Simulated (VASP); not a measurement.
# AlP (F-43m) in VASP: settings compared, part 2 of 2

VASP 6.6.1. The steps go on from the part before.

## (3) Single point, PBEsol (volume scaled by 1.06)

Contents of INCAR:

```
  ALGO = Normal
  EDIFF = 1E-6
  ENCUT = 500
  GGA = PS
  GGA_COMPAT = False
  ISIF = 2
  ISMEAR = -1
  LASPH = True
  LCHARG = True
  LELF = True
  LREAL = False
  LVHAR = True
  LWAVE = False
  NBANDS = 11
  NELM = 120
  PREC = Accurate
  SIGMA = 0.05
```

Contents of KPOINTS:

```
k-points
0
Gamma
  8 8 8
```

Contents of POSCAR:

```
AlP
1.0
    0.0000000000      2.7789547475      2.7789547475
    2.7789547475      0.0000000000      2.7789547475
    2.7789547475      2.7789547475      0.0000000000
P Al
1 1
Direct
    0.7500000000      0.7500000000      0.7500000000
    0.0000000000      0.0000000000      0.0000000000
```

Potentials or basis: VASP PAW PBE potentials, release 64 (P, Al).

The run is started by

```
$ cat potpaw_PBE.64/P/POTCAR potpaw_PBE.64/Al/POTCAR > POTCAR
$ mpirun -np 1 vasp_std > vasp.out
```

OUTCAR:

```text
EDIFF = 1E-6
   ENCUT = 500
   GGA = PS
   ISIF = 2
   ISMEAR = -1
   LASPH = True
   LREAL = False
   NELM = 120
   PREC = Accurate

 ion  position               nearest neighbor table
   1  0.750  0.750  0.750-   2 2.41   2 2.41   2 2.41   2 2.41
   2  0.000  0.000  0.000-   1 2.41   1 2.41   1 2.41   1 2.41

  LATTYP: Found a face centered cubic cell.
 ALAT       =     5.5579094950

  Lattice vectors:

 A1 = (   0.0000000000,   2.7789547475,   2.7789547475)
[... 519 lines left out ...]

 [... further k-points ...]

------------------------ aborting loop because EDIFF is reached ----------------------------------------

  FORCE on cell =-STRESS in cart. coord.  units (eV):
  Direction    XX          YY          ZZ          XY          YZ          ZX
  --------------------------------------------------------------------------------------
  -------------------------------------------------------------------------------------
  Total       -0.9960498     -0.9960498     -0.9960498     -0.0000000      0.0000000     -0.0000000
  in kB      -37.1806717    -37.1806717    -37.1806717     -0.0000000      0.0000000     -0.0000000
  external PRESSURE =     -37.1806717 kB  Pullay stress =       0.0000000 kB

 VOLUME and BASIS-vectors are now :
 -----------------------------------------------------------------------------
  energy-cutoff  :      500.00
  volume of cell :       42.92
      direct lattice vectors                 reciprocal lattice vectors
     0.000000000  2.778954747  2.778954747    -0.179923765  0.179923765  0.179923765
     2.778954747  0.000000000  2.778954747     0.179923765 -0.179923765  0.179923765
     2.778954747  2.778954747  0.000000000     0.179923765  0.179923765 -0.179923765

 POSITION                                       TOTAL-FORCE (eV/Angst)
 -----------------------------------------------------------------------------------
      4.16843      4.16843      4.16843         0.000000      0.000000      0.000000
      0.00000      0.00000      0.00000        -0.000000     -0.000000     -0.000000
 -----------------------------------------------------------------------------------
    total drift:                               -0.000000     -0.000000     -0.000000

  FREE ENERGIE OF THE ION-ELECTRON SYSTEM (eV)
  ---------------------------------------------------
  free  energy   TOTEN  =       -10.9715227176 eV

  energy  without entropy=      -10.9715227125  energy(sigma->0) =      -10.97152272
```

OSZICAR:

```text
N       E                     dE             d eps       ncg     rms          rms(c)
DAV:   1     0.113948085250E+02    0.11395E+02   -0.30769E+03   646   0.540E+02
DAV:   2    -0.103326754183E+02   -0.21727E+02   -0.20706E+02   825   0.869E+01
DAV:   3    -0.113128207205E+02   -0.98015E+00   -0.97781E+00   835   0.179E+01
DAV:   4    -0.113205118566E+02   -0.76911E-02   -0.76899E-02   764   0.192E+00
DAV:   5    -0.113206408703E+02   -0.12901E-03   -0.12901E-03   816   0.242E-01    0.416E+00
DAV:   6    -0.110217454991E+02    0.29890E+00   -0.59093E-01   716   0.277E+00    0.253E+00
DAV:   7    -0.109741767394E+02    0.47569E-01   -0.18966E-01   776   0.171E+00    0.123E+00
DAV:   8    -0.109715623719E+02    0.26144E-02   -0.13349E-02   755   0.541E-01    0.184E-01
DAV:   9    -0.109714559971E+02    0.10637E-03   -0.83283E-04   743   0.149E-01    0.763E-02
DAV:  10    -0.109715167272E+02   -0.60730E-04   -0.83780E-05   710   0.469E-02    0.121E-02
DAV:  11    -0.109715223021E+02   -0.55749E-05   -0.90517E-06   777   0.160E-02    0.582E-03
DAV:  12    -0.109715227176E+02   -0.41546E-06   -0.76227E-07   573   0.474E-03
   1 F= -.10971523E+02 E0= -.10971523E+02  d E =-.515489E-08
```

Run time: 24 s. Hardware: 1 thread of Intel Xeon 8259CL, shared host; peak memory 0.16 GiB.

What came out:

| Property | Result |
| --- | --- |
| Free energy | -10.9715 eV |
| Pressure | -3.7 GPa |
| Band gap on the k mesh | 1.54 eV, indirect (least direct gap 2.76 eV) |

Caveat: the cell differs from its parent crystal (volume scaled by 1.06); the PAW data sets were made with another functional, which shifts forces and pressure a little.

## (4) Single point, LDA

This run uses another cell than the first one, of 20.25 Å³/atom, 0.980 times its volume.

Contents of INCAR:

```
SYSTEM = AlP
PREC     = Accurate       ! precision mode
ENCUT    = 500            ! plane-wave cutoff, eV
EDIFF    = 1E-6           ! SCF threshold, eV
ISMEAR   = 0              ! smearing method
SIGMA    = 0.02           ! smearing width, eV
LREAL    = .False.        ! projectors in reciprocal space
LASPH    = .True.         ! aspherical terms in the spheres
NELM     = 120            ! most SCF steps
ALGO     = Normal         ! electronic algorithm
ISIF     = 2              ! what is computed and relaxed
LWAVE    = .False.        ! write WAVECAR
LCHARG   = .False.        ! write CHGCAR
NBANDS   = 11             ! bands
GGA_COMPAT= .False.
```

Contents of KPOINTS:

```
regular mesh
0
Gamma
  8 8 8
  0 0 0
```

Contents of POSCAR:

```
AlP
1.0
    0.0000000000      2.7255000000      2.7255000000
    2.7255000000      0.0000000000      2.7255000000
    2.7255000000      2.7255000000      0.0000000000
P Al
1 1
Direct
    0.2500000000      0.2500000000      0.2500000000
    0.0000000000      0.0000000000      0.0000000000
```

Potentials or basis: VASP PAW LDA potentials, release 64 (P, Al).

The run is started by

```
$ cat potpaw_LDA.64/P/POTCAR potpaw_LDA.64/Al/POTCAR > POTCAR
$ mpirun -np 1 vasp_std > vasp.out
```

Run time: 8.7 s. Hardware: 1 thread of Intel Xeon Platinum 8488C (Sapphire Rapids), shared host; peak memory 0.13 GiB.

The run converged. Its results:

```yaml
Free_energy: -11.4114 eV
Pressure: -0.8 GPa
Band_gap_on_the_k_mesh: 1.43 eV, indirect (least direct gap 3.16 eV)
```

Levels at points of the mesh, in eV from the valence-band top:
```
           k point  band 1  band 2  band 3  band 4  band 5  band 6  band 7  band 8  band 9
(0.00, 0.00, 0.00)  -11.53    0.00    0.00    0.00    3.16    4.48    4.48    4.48    8.82
(0.50, 0.00, 0.00)   -9.82   -5.60   -0.77   -0.77    2.69    4.73    4.73    8.08   11.52
(0.50, 0.50, 0.00)   -9.15   -5.37   -2.13   -2.13    1.43    2.33   10.93   10.93   11.88
```

## (5) Single point, LDA

This run uses another cell than the first one, of 19.03 Å³/atom, 0.922 times its volume.

Contents of INCAR:

```
ALGO = Normal ; EDIFF = 1E-6
ENCUT = 500 ; GGA = CA
GGA_COMPAT = F ; ISIF = 2
ISMEAR = -1 ; LASPH = T
LCHARG = F ; LREAL = F
LWAVE = F ; NBANDS = 11
NELM = 120 ; PREC = Accurate
SIGMA = 0.05
```

Contents of KPOINTS:

```
k-points
0
Gamma
  8 8 8
```

Contents of POSCAR:

```
AlP
1.0
    0.0000000000      2.6698619393      2.6698619393
    2.6698619393      0.0000000000      2.6698619393
    2.6698619393      2.6698619393      0.0000000000
P Al
1 1
Direct
    0.7500000000      0.7500000000      0.7500000000
    0.0000000000      0.0000000000      0.0000000000
```

The run is started by

```
$ cat potpaw_LDA.64/P/POTCAR potpaw_LDA.64/Al/POTCAR > POTCAR
$ mpirun -np 1 vasp_std > vasp.out
```

It took 7.5 s on 1 thread of Intel Xeon Platinum 8375C at 2.90GHz (Ice Lake), shared host; peak memory 0.13 GiB.

It converged, with:

| Quantity | Value |
| --- | --- |
| Free energy | -11.3790 eV |
| Pressure | 5.3 GPa |
| Band gap on the k mesh | 1.31 eV, indirect (least direct gap 3.57 eV) |

Levels at points of the mesh, in eV from the valence-band top:
| k point | band 1 | band 2 | band 3 | band 4 | band 5 | band 6 | band 7 | band 8 | band 9 |
| --- | --- | --- | --- | --- | --- | --- | --- | --- | --- |
| (0.00, 0.00, 0.00) | -11.90 | 0.00 | 0.00 | 0.00 | 3.70 | 4.56 | 4.56 | 4.56 | 8.89 |
| (0.50, 0.00, 0.00) | -10.03 | -5.89 | -0.81 | -0.81 | 2.92 | 4.74 | 4.74 | 8.25 | 11.72 |
| (0.50, 0.50, 0.00) | -9.29 | -5.59 | -2.26 | -2.26 | 1.31 | 2.30 | 11.46 | 11.46 | 12.33 |

## (6) The runs side by side

| level | potentials or basis | cell | smearing | gap on the mesh (eV) | pressure (GPa) |
| --- | --- | --- | --- | --- | --- |
| PBEsol | VASP PAW PBE potentials, release 64 (P, Al) | a = 3.880 Å, angles 60.0°, 2 atoms | fermi-dirac 0.05 eV | 1.47 | -0.7 |
| PBEsol | VASP PAW PBE potentials, release 64 (P, Al) | a = 3.930 Å, angles 60.0°, 2 atoms | fermi-dirac 0.05 eV | 1.54 | -3.7 |
| LDA | VASP PAW LDA potentials, release 64 (P, Al) | a = 3.854 Å, angles 60.0°, 2 atoms | gaussian 0.02 eV | 1.43 | -0.8 |
| LDA | VASP PAW LDA potentials, release 64 (P, Al) | a = 3.776 Å, angles 60.0°, 2 atoms | fermi-dirac 0.05 eV | 1.31 | 5.3 |

Alike in all rows: task single point; no spin polarisation; k mesh 8 × 8 × 8; cutoff (eV) 500.

Caveats: the PAW data sets were made with another functional, which shifts forces and pressure a little (some runs).

Absolute energies hang on the potentials; compare differences alone.

## (7) Comparison with measurements

Step 4. A measured gap of AlP is 2.505 eV (indirect; 4.2 K; a printed reference work, data compilation); the calculated 1.43 eV misses it by -1.07 eV. The value is that of LDA on a finite k mesh, which can miss the band edges, without temperature or zero-point motion. Semilocal functionals fall short of measured gaps as a rule.
